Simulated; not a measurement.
SnS under changes of volume

One of the cells (24.863 Å³/atom); the others are scaled copies at fixed shape and fractional positions:

```
Sn S
1.0
     2.07400   -5.74000    0.00000
     2.07400    5.74000    0.00000
     0.00000    0.00000    4.17700
Sn S
2 2
Cartesian
  2.0740 4.3624 3.1327
  2.0740 -4.3624 1.0442
  2.0740 1.7335 3.1327
  2.0740 -1.7335 1.0442
```

Measurements of this composition are mostly on another form, of space group No. 62.

| Property | Result |
| --- | --- |
| Program | unnamed code |
| Functional | PBEsol |
| Potentials or basis | all-electron LAPW, scalar-relativistic |
| Cutoff | 206 eV (chosen from the basis error) |
| Basis error allowed | 0.002 eV/atom |
| k mesh | 7 × 7 × 7 |
| Occupations | fermi-dirac, width 0.05 eV |
| Spin | no spin polarisation |

```tsv
volume (Å³/atom)	energy over the lowest point (meV/atom)	pressure (GPa)	gap on the mesh (eV)	largest force (eV/Å)
23.371	0.00	-1.0	0.57	0.156
23.869	5.06	-2.2	0.65	0.276
24.366	?	?	?	?
24.863	25.56	-4.3	0.79	0.492
25.360	40.26	-5.2	0.86	0.590
25.858	57.50	-5.9	0.90	0.681
26.355	77.00	-6.6	0.94	0.767
```

Task: What does the run at 24.366 Å³/atom give?

Result: Energy over the lowest point 13.71 meV/atom; pressure -3.3 GPa; gap on the mesh 0.72 eV; largest force 0.388 eV/Å.

Worked out: A Birch-Murnaghan fit of order 3 (a polynomial in V^(-2/3)) to the other rows has its minimum at 23.00 Å³/atom, just outside them, with B0 = V·E''(V) = 66 GPa and B' = 4.4 at fixed shape and positions, which overstates the stiffness. It gives 13.71 meV/atom at 24.366 Å³/atom, against the run's 13.71, and -dE/dV = -3.3 GPa, against -3.3. A parabola through the other rows of the gap, of slope 3.47 eV per unit of ln V there, gives 0.73 eV, against the run's 0.72.

Energies are extrapolated to zero smearing.

Caveats: spin-orbit coupling is left out, which moves the levels of the heavy elements; an odd mesh through Γ misses points on the zone boundary, where band edges often lie; the cell was measured hot, at 905 K.

Time and hardware: 7 timed runs behind this (PBEsol single point; inputs of 4 atoms) needed 21 to 28 s of wall time each (median 27 s), on 2 threads of AMD EPYC 7R43 (Zen 3). Launch command: `dft run input.yaml --threads 2 --pin off --max-ram 6144MiB --backend cpu --events-out ev --progress --plain --runs-dir out`. The hosts were shared with other jobs. The program was a development build.
